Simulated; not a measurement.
The system is YNiC2.

```xyz
4
Lattice="3.6105 0.0000 0.0000 0.0000 2.2428 2.9912 0.0000 -2.2428 2.9912" Properties=species:S:1:pos:R:3 pbc="T T T"
Y     0.0000    0.0000    0.0188
Ni    1.8053    0.0000    3.6698
C     1.8053   -0.6846    1.8140
C     1.8053    0.6846    1.8140
```

The cell is a database's computed one.

Base run:

- Program: an electronic-structure code
- Functional: PBEsol
- Potentials or basis: built-in PAW
- Cutoff: 420 eV (not typed: the program's choice for these potentials)
- k mesh: 6 × 6 × 6
- Occupations: fermi-dirac, width 0.05 eV
- Spin: collinear spin, ferromagnetic start
- Starting moments: [0.0, 0.2, 0.0, 0.0] μB
- Fixed moment: 0.2 μB

Its results: pressure -3.5 GPa; site moments Y +0.03; Ni +0.07; C +0.01 μB; largest force 0.149 eV/Å.

The run is repeated on the same cell with these changes: fixed moment from 0.2 μB to 1.2 μB; moments at the start from [0.0, 0.2, 0.0, 0.0] to [0.0, 1.2, 0.0, 0.0]. What comes out?

Pressure -1.9 GPa; site moments Y +0.17; Ni +0.43; C +0.04 μB; largest force 0.408 eV/Å.

Caveats: the total moment is fixed, so each spin has its own Fermi level; the PAW data sets come from PBE, with cores solved anew for the run's functional, which leaves a small shift of forces and pressure; the thresholds are loose for stress.

Timing: of two timed runs behind this (PBEsol single point; inputs of 4 atoms), the shorter needed 7.2 s of wall time and the longer 9.3 s, on 2 threads of Intel Xeon Platinum 8375C (Ice Lake). Launch command: `dft run input.yaml --threads 2 --pin off --max-ram 5632MiB --backend cpu --events-out ev --progress --plain --runs-dir out`. The hosts were shared, and the program was a development build.
